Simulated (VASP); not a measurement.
Here is a VASP 6.6.1 calculation.

The input INCAR:

```
SYSTEM = B5W2
ALGO = Normal
EDIFF = 1E-7
ENCUT = 520
GGA = PE
ISIF = 2
ISMEAR = -1
LASPH = .True.
LCHARG = .False.
LREAL = .False.
LWAVE = .False.
NBANDS = 30
NELM = 60
PREC = Accurate
SIGMA = 0.05
```

Contents of KPOINTS:

```
k-points
0
Gamma
  10 10 10
  0 0 0
```

Contents of POSCAR:

```
B5W2
1.0
    1.5055000000      0.8692008303      6.9766666667
   -1.5055000000      0.8692008303      6.9766666667
    0.0000000000     -1.7384016605      6.9766666667
W B
2 5
Direct
    0.9169050000      0.9314000000      0.9238390000
    0.0817490000      0.0825260000      0.0600970000
    0.4892200000      0.5107730000      0.5061830000
    0.6742370000      0.6580370000      0.6674570000
    0.3472130000      0.3291930000      0.3228720000
    0.7967090000      0.8393840000      0.8009390000
    0.2116290000      0.1720430000      0.1745580000
```

Potentials or basis: VASP PAW PBE potentials, release 64 (W_sv, B).

The run is started by

```console
$ cat potpaw_PBE.64/W_sv/POTCAR potpaw_PBE.64/B/POTCAR > POTCAR
$ mpirun -np 1 vasp_std > vasp.out
```

(1) Predict the pressure.

(2) What does it give for the largest force?

## Answers

(1) 29.8 GPa.

(2) 0.965 eV/Å.

Cost: the PBE single point behind this (7 atoms in its input) needed 38 min on one MPI rank of Intel Xeon Platinum 8488C (Sapphire Rapids). The host was shared with other jobs.
